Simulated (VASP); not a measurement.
The system is KNiF3.

```
Ni F K
1.0
     4.00000    0.00000    4.00000
     0.00000    4.00000    4.00000
     0.00000    0.00000    8.00000
Ni F K
2 6 2
Direct
  0.50000 0.50000 0.75000
  0.50000 0.50000 0.25000
  0.50000 0.50000 0.50000
  0.00000 0.50000 0.00000
  0.50000 0.00000 0.00000
  0.50000 0.50000 0.00000
  0.00000 0.50000 0.50000
  0.50000 0.00000 0.50000
  0.00000 0.00000 0.00000
  0.00000 0.00000 0.50000
```

Base run:

- Program: VASP 6.6.1
- Functional: PBEsol
- Potentials or basis: VASP PAW PBE potentials, release 64 (Ni, F, K_sv)
- Cutoff: 450 eV
- k mesh: 6 × 6 × 5
- Occupations: gaussian, width 0.05 eV
- Spin: collinear spin, ferromagnetic start
- Starting moments: [2.0, 2.0, 0.0, 0.0, 0.0, 0.0, 0.0, 0.0, 0.0, 0.0] μB
- Hubbard terms: Ni d U = 5.5 eV

Its results: band gap on the k mesh 3.87 eV; net moment 4.00 μB per cell; site moments Ni +1.87; F +0.04; K -0.00 μB.

Task: The run is repeated on the same cell with these changes: moments at the start from [2.0, 2.0, 0.0, 0.0, 0.0, 0.0, 0.0, 0.0, to [0.5, -0.5, 0.0, 0.0, 0.0, 0.0, 0.0, 0.0. What comes out?

Result: Band gap on the k mesh 5.06 eV; net moment 0.00 μB per cell; site moments Ni +1.81, -1.81; F +0.00; K +0.00 μB.

Caveats: an odd mesh through Γ misses points on the zone boundary, where band edges often lie.

Of two timed runs behind this (PBEsol+U single point; inputs of 10 atoms), the shorter took 11 min of wall time and the longer 14 min, on one MPI rank of AMD EPYC 7R43 (Zen 3). Launch command: `mpirun -np 1 vasp_std > vasp.out`. The hosts were shared with other jobs.
